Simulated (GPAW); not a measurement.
A run of GPAW 26.7.0 is set up as follows.

The input run.py:

```python
from ase import Atoms
from ase.filters import FrechetCellFilter
from ase.io import write
from ase.optimize import BFGS
from gpaw import GPAW, PW, setup_paths

setup_paths.insert(0, '.')

atoms = Atoms(['Pt', 'Pt'],
              cell=[[2.7606656158, 0.0, 0.0],
                    [-1.3803328079, 2.3908065546, 0.0],
                    [0.0, 0.0, 4.792134]],
              scaled_positions=[[0.3333333333, 0.6666666667, 0.25],
                                [0.6666666667, 0.3333333333, 0.75]],
              pbc=True)

calc = GPAW(mode=PW(600),
            xc='PBEsol',
            kpts={'size': (8, 8, 4), 'gamma': True},
            occupations={'name': 'fermi-dirac', 'width': 0.05},
            nbands=29,
            convergence={'density': 1e-05, 'forces': 0.0001},
            maxiter=150,
            txt='gpaw.txt')
atoms.calc = calc
opt = BFGS(FrechetCellFilter(atoms), trajectory='relax.traj', logfile='-')
done = opt.run(fmax=0.02, steps=60)
calc.write('gs.gpw')
write('result.traj', atoms)
print('Converged:', done)
print('Cell:', atoms.cell.cellpar().round(4))
print('Volume:', round(atoms.get_volume(), 4))
print(atoms.get_scaled_positions().round(5))
```

Potentials or basis: PAW data sets generated in the run's folder for this functional, pw.

Command:

```bash
$ gpaw-setup -f PBEsol Pt
$ OMP_NUM_THREADS=1 python run.py
```

(1) Predict the band gap on the k mesh.

(2) What does it give for the relaxed volume?

(3) Estimate the relaxed cell.

Answers

(1) none (metal or under the smearing width).

(2) 15.12 Å³/atom.

(3) a = 2.741 Å, b = 2.741 Å, c = 4.649 Å, α = 90.00°, β = 90.00°, γ = 120.00°.

Caveat: the real-space grid changes only in steps as the cell moves.

Time and hardware: the PBEsol cell relaxation behind this (2 atoms in its input) took 84 s on one thread of Arm Neoverse V1. The host was shared with other jobs.
